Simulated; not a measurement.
Method: DFT PBE, scalar-relativistic, plane waves, PAW. Settings: cutoff 420 eV, Γ-centred meshes spaced at most about 0.3 Å⁻¹, and about 0.25 Å⁻¹ or finer for metals (2π included), Gaussian smearing. Collinear spin in cells that started with moments and kept them past the coarse steps, no spin elsewhere.

Temperature and zero-point effects are left out.

Two relaxed structures of Sc3In:

A. (site moments Sc 0.3 (×6) μB)

```xyz
8
Lattice="6.4217 0.0000 0.0000 -3.2109 5.5614 0.0000 0.0000 0.0000 5.2191" Properties=species:S:1:pos:R:3 pbc="T T T"
Sc    4.7989    0.9369    1.3048
Sc    1.5881    4.6245    3.9143
Sc    3.2109    3.6875    1.3048
Sc   -1.5881    4.6245    3.9143
Sc    1.6228    0.9369    1.3048
Sc    0.0000    1.8738    3.9143
In    0.0000    3.7076    1.3048
In    3.2109    1.8538    3.9143
```

B. (site moments Sc 0.4, 0.3 (×2) μB)

```xyz
4
Lattice="0.0000 3.5976 3.5976 3.5976 0.0000 3.5976 3.5976 3.5976 0.0000" Properties=species:S:1:pos:R:3 pbc="T T T"
Sc    3.5976    3.5976    3.5976
Sc    5.3963    5.3963    5.3963
Sc    1.7988    1.7988    1.7988
In    0.0000    0.0000    0.0000
```

Problem. Which is lower in energy, and by how much?

Solution. A is lower, by 128 meV/atom. A has the Ni3Sn (D0_19) type, space group P6_3/mmc (No. 194), 23.3 Å³/atom and no gap on its mesh; B has the BiF3 (D0_3) type, space group Fm-3m (No. 225), 23.3 Å³/atom and no gap. Counting all near atoms (those within 1.25 times the shortest distance at each site; a plus sign parts nearer from farther groups), A has Sc 12, In 12 and B has Sc 8+6, In 8+6. Origin: A is a cell as deposited in COD, relaxed; B was invented.

Another magnetic order may lie lower. Cells relaxed within their symmetry can be saddle points.

Run times: of two of the runs behind this (PBE cell relaxation; inputs of 4 to 8 atoms), the shorter took 1.9 min of wall time and the longer 3.4 min, on one thread of Arm Neoverse V2. Launch command: `dft run input.yaml --threads 1 --pin off --max-ram 2560MiB --backend cpu --events-out ev --progress --plain --runs-dir out`. The hosts were shared with other jobs. The program was a development build.
